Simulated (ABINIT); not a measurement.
# TiSe2 (P-3m1) in ABINIT: settings compared, part 2 of 2

ABINIT 10.8.3 (patched build). Earlier steps stand in the parts before.

## (4) Band structure, LDA

The COD entry that gives the cell may itself be a prediction, so a difference from it is no test against experiment.

Input file run.abi:

```
# Datasets: ground state, then fixed potential
ndtset 2

# Pseudopotentials
pp_dirpath "./"
pseudos "Se.LDA_PW-JTH.xml, Ti.LDA_PW-JTH.xml"

# Structure
acell 6.6820715767 6.6820715767 11.3459156523
rprim
     1.0000000000     0.0000000000     0.0000000000
    -0.5000000000     0.8660254038     0.0000000000
     0.0000000000     0.0000000000     1.0000000000
ntypat 2
znucl 34 22
natom 3
typat 1 1 2
xred
     0.6666666667     0.3333333333     0.7448000000
     0.3333333333     0.6666666667     0.2552000000
     0.0000000000     0.0000000000     0.0000000000

# Plane-wave basis
ecut 15.0
pawecutdg 30.0

# Exchange and correlation
ixc 7

# Bands and occupations
occopt 3
tsmear 0.00183747

# SCF cycle
nstep 100

# Output
iomode 3
prtwf 0
prteig 0
prtebands 0
enunit 2
prtden1 1

# Dataset 1
kptopt1 1
ngkpt1 9 9 5
nshiftk1 1
shiftk1 0.0 0.0 0.0
nband1 16
tolvrs1 1.0e-9

# Dataset 2: bands along G-M-K-G-A-L-H-A
iscf2 -2
getden2 1
nband2 20
nbdbuf2 2
tolwfr2 1.0e-12
kptopt2 -7
ndivsm2 5
prteig2 1
prtvol2 -3
kptbounds2
     0.0000000000     0.0000000000     0.0000000000
     0.5000000000     0.0000000000     0.0000000000
     0.3333333333     0.3333333333     0.0000000000
     0.0000000000     0.0000000000     0.0000000000
     0.0000000000     0.0000000000     0.5000000000
     0.5000000000     0.0000000000     0.5000000000
     0.3333333333     0.3333333333     0.5000000000
     0.0000000000     0.0000000000     0.5000000000
```

Potentials or basis: JTH PAW LDA v2.0.

The run is started by

```bash
> abinit run.abi > log 2>&1
```

The run converged. Its results:

```yaml
Free_energy: -2127.9331 eV
Pressure: -4.7 GPa
Largest_force: 0.263 eV/Å
Band_gap_on_the_k_mesh: none (metal or under the smearing width)
Valence_electrons_inside_the_program's_atomic_spheres: Se 3.98; Ti 10.13
```

Forces on the atoms (eV/Å):
```
Se   0.000  0.000  0.263
Se   0.000  0.000 -0.263
Ti   0.000  0.000  0.000
```

Stress tensor (GPa, compression positive):
```
-5.03  0.00  0.00
 0.00 -5.03  0.00
 0.00  0.00 -3.93
```

Levels at the corners of the path, in eV from the Fermi level:
| point | band 10 | band 11 | band 12 | band 13 | band 14 | band 15 |
| --- | --- | --- | --- | --- | --- | --- |
| Γ | 0.24 | 0.46 | 0.46 | 0.53 | 0.53 | 0.63 |
| M | -2.66 | -2.23 | -1.32 | 0.09 | 1.35 | 1.73 |
| K | -2.53 | -2.53 | -2.31 | 1.09 | 1.63 | 1.63 |
| Γ | 0.24 | 0.46 | 0.46 | 0.53 | 0.53 | 0.63 |
| A | -2.21 | 0.31 | 0.31 | 0.45 | 0.45 | 1.21 |
| L | -2.44 | -1.14 | -0.92 | -0.17 | 1.35 | 1.70 |
| H | -3.09 | -2.02 | -2.02 | 1.10 | 1.25 | 1.25 |
| A | -2.21 | 0.31 | 0.31 | 0.45 | 0.45 | 1.21 |

## (5) Band structure, BLYP

Edit run.abi of step 4 so:

```diff
@@ -5,10 +5,10 @@
 pp_dirpath "./"
-pseudos "Se.LDA_PW-JTH.xml, Ti.LDA_PW-JTH.xml"
+pseudos "Se.GGA_PBE-JTH.xml, Ti.GGA_PBE-JTH.xml"
 
 # Structure
-acell 6.6820715767 6.6820715767 11.3459156523
+acell 3*1.0
 rprim
-     1.0000000000     0.0000000000     0.0000000000
-    -0.5000000000     0.8660254038     0.0000000000
-     0.0000000000     0.0000000000     1.0000000000
+     6.6820715767     0.0000000000     0.0000000000
+    -3.3410357883     5.7868437353     0.0000000000
+     0.0000000000     0.0000000000    11.3459156523
 ntypat 2
@@ -27,3 +27,3 @@
 # Exchange and correlation
-ixc 7
+ixc -106131
 
@@ -31,3 +31,3 @@
 occopt 3
-tsmear 0.00183747
+tsmear 0.05 eV
 
@@ -43,2 +43,5 @@
 prtden1 1
+prtvha1 1
+prtvclmb1 1
+prtpot1 1
 
@@ -61,3 +64,2 @@
 prteig2 1
-prtvol2 -3
 kptbounds2
```

Potentials or basis: JTH PAW PBE v2.0.

The run is started by

```bash
> abinit run.abi > log 2>&1
```

run.abo:

```text
.Version 10.8.3 of ABINIT
 DATASET    1 : space group P-3 m 1 (#164); Bravais hP (primitive hexag.)
================================================================================
 Values of the parameters that define the memory need for DATASET  1.
     intxc =       0    ionmov =       0      iscf =      17    lmnmax =      18
     lnmax =       6     mgfft =      40  mpssoang =       3    mqgrid =    3001
     natom =       3  nloc_mem =       2    nspden =       1   nspinor =       1
    nsppol =       1      nsym =      12    n1xccc =       1    ntypat =       2
    occopt =       3   xclevel =       2
       mpw =        1230          nfft =       23040          nkpt =          50
 PAW method is used; the additional fine FFT grid is defined by:
   mgfftf=        60    nfftf =     77760
================================================================================
================================================================================

 DATASET    2 : space group P-3 m 1 (#164); Bravais hP (primitive hexag.)
================================================================================
 Values of the parameters that define the memory need for DATASET  2.
     intxc =       0    ionmov =       0      iscf =      -2    lmnmax =      18
     lnmax =       6     mgfft =      40  mpssoang =       3    mqgrid =    3001
     natom =       3  nloc_mem =       2    nspden =       1   nspinor =       1
    nsppol =       1      nsym =      12    n1xccc =       1    ntypat =       2
    occopt =       3   xclevel =       2
       mpw =        1234          nfft =       23040          nkpt =          60
 PAW method is used; the additional fine FFT grid is defined by:
   mgfftf=        60    nfftf =     77760
================================================================================
================================================================================

--------------------------------------------------------------------------------
------------- Echo of variables that govern the present computation ------------
--------------------------------------------------------------------------------
 -outvars: echo values of preprocessed input variables --------
            acell      1.0000000000E+00  1.0000000000E+00  1.0000000000E+00 Bohr
              amu      7.89600000E+01  4.78800000E+01
             ecut      1.50000000E+01 Hartree
           enunit           2
           getden1          0
           getden2          1
             iscf1         17
             iscf2         -2
                       outvar_i_n : Printing only first  50 k-points.
              ixc     -106131
           jdtset        1    2
                       outvar_i_n : Printing only first  50 k-points.
           kptopt1          1
           kptopt2         -7
         kptrlatt        9    0    0      0    9    0      0    0    5
          kptrlen1     5.67295783E+01
          kptrlen2     3.00000000E+01
            natom           3
            nband1         16
            nband2         20
[... 821 lines left out ...]
       0.333333333333      0.666666666667      0.255200000000
       0.000000000000      0.000000000000      0.000000000000

 cartesian coordinates (angstrom) at end:
    1      1.76799999881555     1.02075527523336     4.47177919698477
    2      0.00000000001764     2.04151055046672     1.53222079896685
    3      0.00000000000000     0.00000000000000     0.00000000000000
 length scales=  1.000000000000  1.000000000000  1.000000000000 bohr
              =  0.529177210544  0.529177210544  0.529177210544 angstroms
 Eigenvalues (hartree) for nkpt=  60  k points:
 kpt#   1, nband= 20, wtk=  1.00000, kpt=  0.0000  0.0000  0.0000 (reduced coord)
  -2.00826   -1.13716   -1.13711   -1.13711   -0.40656   -0.35560   -0.08612    0.02090
   0.02090    0.11234    0.12269    0.12269    0.12281    0.12281    0.13073    0.22553
   0.22553    0.32568    0.32832    0.46015
 kpt#   2, nband= 20, wtk=  1.00000, kpt=  0.0500  0.0000  0.0000 (reduced coord)
  -2.00826   -1.13718   -1.13715   -1.13712   -0.40558   -0.35528   -0.08480    0.01857
   0.02118    0.10633    0.11103    0.11231    0.12700    0.13369    0.13617    0.22220
   0.22501    0.33341    0.33441    0.45634
 kpt#   3, nband= 20, wtk=  1.00000, kpt=  0.1000  0.0000  0.0000 (reduced coord)
  -2.00824   -1.13741   -1.13718   -1.13710   -0.40269   -0.35436   -0.08088    0.01234
   0.02197    0.08329    0.09932    0.11063    0.12594    0.14268    0.14297    0.21622
   0.22395    0.34889    0.35315    0.44808
 kpt#   4, nband= 20, wtk=  1.00000, kpt=  0.1500  0.0000  0.0000 (reduced coord)
  -2.00821   -1.13777   -1.13726   -1.13702   -0.39803   -0.35291   -0.07449    0.00377
   0.02307    0.05670    0.08830    0.10466    0.12387    0.14782    0.14974    0.21339
   0.22341    0.36662    0.37443    0.44303
 kpt#   5, nband= 20, wtk=  1.00000, kpt=  0.2000  0.0000  0.0000 (reduced coord)
[... 208 lines left out ...]
  -2.00820   -1.13781   -1.13729   -1.13701   -0.38341   -0.37117   -0.02091   -0.02049
   0.02286    0.05162    0.05564    0.07637    0.13154    0.14794    0.17246    0.20347
   0.22244    0.39243    0.42261    0.42962
 kpt#  58, nband= 20, wtk=  1.00000, kpt=  0.0606  0.0606  0.5000 (reduced coord)
  -2.00823   -1.13744   -1.13719   -1.13709   -0.38817   -0.37385   -0.02445   -0.00893
   0.02354    0.04270    0.07767    0.09120    0.13050    0.14053    0.16536    0.21656
   0.23037    0.37000    0.41035    0.43910
 kpt#  59, nband= 20, wtk=  1.00000, kpt=  0.0303  0.0303  0.5000 (reduced coord)
  -2.00825   -1.13719   -1.13715   -1.13713   -0.39116   -0.37554   -0.02733    0.00367
   0.02312    0.03165    0.10001    0.10503    0.12794    0.13067    0.15634    0.23071
   0.23553    0.35133    0.39663    0.45251
 kpt#  60, nband= 20, wtk=  1.00000, kpt=  0.0000  0.0000  0.5000 (reduced coord)
  -2.00826   -1.13717   -1.13711   -1.13711   -0.39218   -0.37611   -0.02835    0.01292
   0.02287    0.02287    0.11478    0.11478    0.12221    0.12221    0.15132    0.23728
   0.23728    0.34337    0.39138    0.45879
 Eigenvalues (   eV  ) for nkpt=  60  k points:
 kpt#   1, nband= 20, wtk=  1.00000, kpt=  0.0000  0.0000  0.0000 (reduced coord)
 -54.64759  -30.94382  -30.94223  -30.94223  -11.06300   -9.67648   -2.34339    0.56870
   0.56870    3.05705    3.33848    3.33848    3.34178    3.34178    3.55737    6.13687
   6.13687    8.86222    8.93400   12.52141
 kpt#   2, nband= 20, wtk=  1.00000, kpt=  0.0500  0.0000  0.0000 (reduced coord)
 -54.64741  -30.94437  -30.94336  -30.94271  -11.03641   -9.66778   -2.30748    0.50538
   0.57647    2.89345    3.02124    3.05600    3.45573    3.63794    3.70529    6.04642
   6.12294    9.07244    9.09984   12.41770
 kpt#   3, nband= 20, wtk=  1.00000, kpt=  0.1000  0.0000  0.0000 (reduced coord)
 -54.64689  -30.95056  -30.94412  -30.94205  -10.95781   -9.64252   -2.20088    0.33586
   0.59795    2.26638    2.70276    3.01050    3.42700    3.88246    3.89032    5.88361
   6.09403    9.49387    9.60970   12.19285
 kpt#   4, nband= 20, wtk=  1.00000, kpt=  0.1500  0.0000  0.0000 (reduced coord)
 -54.64608  -30.96018  -30.94632  -30.94001  -10.83085   -9.60314   -2.02707    0.10270
   0.62774    1.54295    2.40282    2.84807    3.37057    4.02237    4.07471    5.80664
   6.07940    9.97618   10.18885   12.05539
 kpt#   5, nband= 20, wtk=  1.00000, kpt=  0.2000  0.0000  0.0000 (reduced coord)
[... 209 lines left out ...]
   0.62210    1.40464    1.51410    2.07824    3.57930    4.02574    4.69274    5.53669
   6.05286   10.67853   11.49989   11.69065
 kpt#  58, nband= 20, wtk=  1.00000, kpt=  0.0606  0.0606  0.5000 (reduced coord)
 -54.64682  -30.95128  -30.94444  -30.94191  -10.56273  -10.17311   -0.66534   -0.24312
   0.64059    1.16202    2.11339    2.48172    3.55116    3.82392    4.49975    5.89276
   6.26859   10.06814   11.16621   11.94858
 kpt#  59, nband= 20, wtk=  1.00000, kpt=  0.0303  0.0303  0.5000 (reduced coord)
 -54.64739  -30.94457  -30.94340  -30.94276  -10.64403  -10.21896   -0.74356    0.09990
   0.62913    0.86119    2.72138    2.85800    3.48144    3.55579    4.25430    6.27787
   6.40913    9.56025   10.79274   12.31342
 kpt#  60, nband= 20, wtk=  1.00000, kpt=  0.0000  0.0000  0.5000 (reduced coord)
 -54.64759  -30.94389  -30.94223  -30.94223  -10.67170  -10.23458   -0.77141    0.35155
   0.62242    0.62242    3.12334    3.12334    3.32546    3.32546    4.11752    6.45666
   6.45666    9.34359   10.65000   12.48434

== END DATASET(S) ==============================================================
================================================================================

 -outvars: echo values of variables after computation  --------
            acell      1.0000000000E+00  1.0000000000E+00  1.0000000000E+00 Bohr
           etotal1    -7.7879640274E+01
            fcart1    -5.7086798443E-29  5.4285540974E-29 -3.8512741550E-03
                       7.8914103730E-29 -6.4948772237E-29  3.8512741550E-03
                      -2.1827305287E-29  1.0663231263E-29 -2.8912057933E-19
            rprim      6.6820715767E+00  0.0000000000E+00  0.0000000000E+00
                      -3.3410357883E+00  5.7868437353E+00  0.0000000000E+00
                       0.0000000000E+00  0.0000000000E+00  1.1345915652E+01
           strten1    -2.0822952783E-04 -2.0822952773E-04 -1.9859493081E-04
                       0.0000000000E+00  0.0000000000E+00 -9.2883590660E-14
           xangst      1.7679999988E+00  1.0207552752E+00  4.4717791970E+00
                       1.7639177287E-11  2.0415105505E+00  1.5322207990E+00
                       0.0000000000E+00  0.0000000000E+00  0.0000000000E+00
             xred      6.6666666667E-01  3.3333333333E-01  7.4480000000E-01
                       3.3333333333E-01  6.6666666667E-01  2.5520000000E-01
                       0.0000000000E+00  0.0000000000E+00  0.0000000000E+00
 Calculation completed.
```

What came out:

```
Free energy                                           : -2119.2130 eV
Pressure                                              : 6.0 GPa
Largest force                                         : 0.198 eV/Å
Band gap on the k mesh                                : none (metal or under the smearing width)
Valence electrons inside the program's atomic spheres : Se 4.02; Ti 10.14
```

Forces on the atoms (eV/Å):
```
Se   0.000  0.000 -0.198
Se   0.000  0.000  0.198
Ti   0.000  0.000  0.000
```

Levels at the corners of the path, in eV from the Fermi level:
```
point  band 8  band 9  band 10  band 11  band 12  band 13  band 14  band 15  band 16  band 17
    Γ   -2.35   -2.35     0.14     0.42     0.42     0.42     0.42     0.64     3.22     3.22
    M   -3.68   -2.75    -2.67    -2.33    -1.38     0.09     1.28     1.68     3.13     3.53
    K   -3.89   -3.89    -2.56    -2.56    -2.34     1.08     1.56     1.56     2.49     2.49
    Γ   -2.35   -2.35     0.14     0.42     0.42     0.42     0.42     0.64     3.22     3.22
    A   -2.57   -2.30    -2.30     0.20     0.20     0.40     0.40     1.20     3.54     3.54
    L   -4.45   -2.73    -2.53    -1.20    -0.99    -0.14     1.27     1.65     3.00     3.75
    H   -4.18   -3.75    -3.07    -2.12    -2.12     1.08     1.21     1.21     3.31     3.31
    A   -2.57   -2.30    -2.30     0.20     0.20     0.40     0.40     1.20     3.54     3.54
```

Caveat: the PAW data sets were made with another functional, which shifts forces and pressure a little; this functional lacks dispersion, which binds the layers, so the pressure and a relaxed spacing across them are unreliable.

## (6) Band structure, LDA-PZ

Edit run.abi of step 5 so:

```diff
@@ -5,10 +5,10 @@
 pp_dirpath "./"
-pseudos "Se.GGA_PBE-JTH.xml, Ti.GGA_PBE-JTH.xml"
+pseudos "Se.LDA_PW-JTH.xml, Ti.LDA_PW-JTH.xml"
 
 # Structure
-acell 3*1.0
+acell 6.6820715767 6.6820715767 11.3459156523
 rprim
-     6.6820715767     0.0000000000     0.0000000000
-    -3.3410357883     5.7868437353     0.0000000000
-     0.0000000000     0.0000000000    11.3459156523
+     1.0000000000     0.0000000000     0.0000000000
+    -0.5000000000     0.8660254038     0.0000000000
+     0.0000000000     0.0000000000     1.0000000000
 ntypat 2
@@ -27,3 +27,3 @@
 # Exchange and correlation
-ixc -106131
+ixc 2
 
@@ -31,3 +31,3 @@
 occopt 3
-tsmear 0.05 eV
+tsmear 0.00183747
 
@@ -41,7 +41,3 @@
 prtebands 0
-enunit 2
 prtden1 1
-prtvha1 1
-prtvclmb1 1
-prtpot1 1
```

Potentials or basis: JTH PAW LDA v2.0.

The run is started by

```bash
> abinit run.abi > log 2>&1
```

Results (log left out):

```
Free energy                                           : -2127.9027 eV
Pressure                                              : -4.6 GPa
Largest force                                         : 0.254 eV/Å
Band gap on the k mesh                                : none (metal or under the smearing width)
Valence electrons inside the program's atomic spheres : Se 3.98; Ti 10.13
```

Forces on the atoms (eV/Å):
```
Se   0.000  0.000  0.254
Se   0.000  0.000 -0.254
Ti   0.000  0.000  0.000
```

Stress tensor (GPa, compression positive):
```
-5.00  0.00  0.00
 0.00 -5.00  0.00
 0.00  0.00 -3.89
```

Levels at the corners of the path, in eV from the Fermi level:
```csv
point,band 10,band 11,band 12,band 13,band 14,band 15
Γ,0.24,0.46,0.46,0.53,0.53,0.63
M,-2.66,-2.23,-1.33,0.09,1.35,1.73
K,-2.53,-2.53,-2.32,1.09,1.64,1.64
Γ,0.24,0.46,0.46,0.53,0.53,0.63
A,-2.21,0.31,0.31,0.45,0.45,1.21
L,-2.44,-1.14,-0.92,-0.17,1.35,1.70
H,-3.09,-2.02,-2.02,1.10,1.25,1.25
A,-2.21,0.31,0.31,0.45,0.45,1.21
```

## (7) Overview

| task | level | potentials or basis | cutoff (eV) | fine-grid cutoff | gap on the mesh (eV) | pressure (GPa) | largest force (eV/Å) |
| --- | --- | --- | --- | --- | --- | --- | --- |
| equation of state | LDA | JTH PAW LDA v2.0 | 272 | 544.228 eV | - | - | - |
| band structure | OLYP | JTH PAW PBE v2.0 | 408 | 816.342 eV | none | 2.3 | 0.23 |
| band structure | LDA | JTH PAW LDA v2.0 | 408 | 816.342 eV | none | -4.7 | 0.26 |
| band structure | BLYP | JTH PAW PBE v2.0 | 408 | 816.342 eV | none | 6.0 | 0.20 |
| band structure | LDA-PZ | JTH PAW LDA v2.0 | 408 | 816.342 eV | none | -4.6 | 0.25 |

Alike in all rows: no spin polarisation; cell as given; k mesh 9 × 9 × 5; smearing fermi-dirac 0.05 eV.

Caveats: the PAW data sets were made with another functional, which shifts forces and pressure a little (some runs); this functional lacks dispersion, which binds the layers, so the pressure and a relaxed spacing across them are unreliable (some runs); pressures at fixed basis lie under the slope of the energies (some runs).

Total energies depend on the potentials used, so only differences within one code and one set of settings carry meaning.
